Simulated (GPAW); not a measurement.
Runs of GPAW 26.7.0 on Hf. The structure is cubic, space group Fm-3m (No. 225). Conventional cell: a = 4.440 Å, b = 4.440 Å, c = 4.440 Å, α = 90.00°, β = 90.00°, γ = 90.00°. Hf (site symmetry m-3m) has 12 Hf at 3.14 Å as nearest neighbours. This isn't the form of Hf at room conditions, which is hcp.

```tsv
task	level	potentials or basis	spin	U	U projector left unscaled	band path	band points	k mesh for the DOS	dos width	gap on the mesh (eV)	pressure (GPa)	moment (μB)
electron localisation function	SCAN+U	GPAW PAW data sets (gpaw-data 1.2.1), pw	collinear, ferromagnetic start	Hf d U = 8 eV	no	-	-	-	-	none	34.8	0.50
band structure	SOGGA	PAW data sets generated in the run's folder for this functional, pw	off	-	-	GXWKGLUWLK,UX	100	-	-	-	-1.4	-
density of states	r2SCAN+U	GPAW PAW data sets (gpaw-data 1.2.1), pw	off	Hf d U = 1 eV	no	-	-	15 × 15 × 15	0.1 eV	none	7.6	-
single point	rSCAN	GPAW PAW data sets (gpaw-data 1.2.1), pw	collinear, random start	-	-	-	-	-	-	none	(a)	0.00
```

Alike in all rows: cell as given; k mesh 10 × 10 × 10; cutoff (eV) 600; smearing fermi-dirac 0.05 eV.

Question: Estimate the missing entries.

Answer: (a) 2.6.

Caveats: the PAW data sets were made with another functional, which shifts forces and pressure a little (some runs); the U is typed as a test and isn't derived for this compound (some runs); the pressure on the cell as given is tens of GPa (some runs); spin-orbit coupling is left out, which moves the levels of the heavy elements (some runs); U without spin polarisation on a metal has little footing (some runs).

A k mesh can miss the band edges, and the runs leave out spin-orbit coupling on Hf.

A gap of «none» marks a metal or a gap under the smearing width.

Runs at the PBE level aren't shown here.

Cost: 4 timed runs behind this took 21 s to 2.4 min of wall time each, on one thread of Arm Neoverse V2. Among them: SOGGA band structure, 21 s; rSCAN single point, 64 s. The times give a sense of scale, and aren't a controlled comparison. The hosts were shared, so the times are rough.
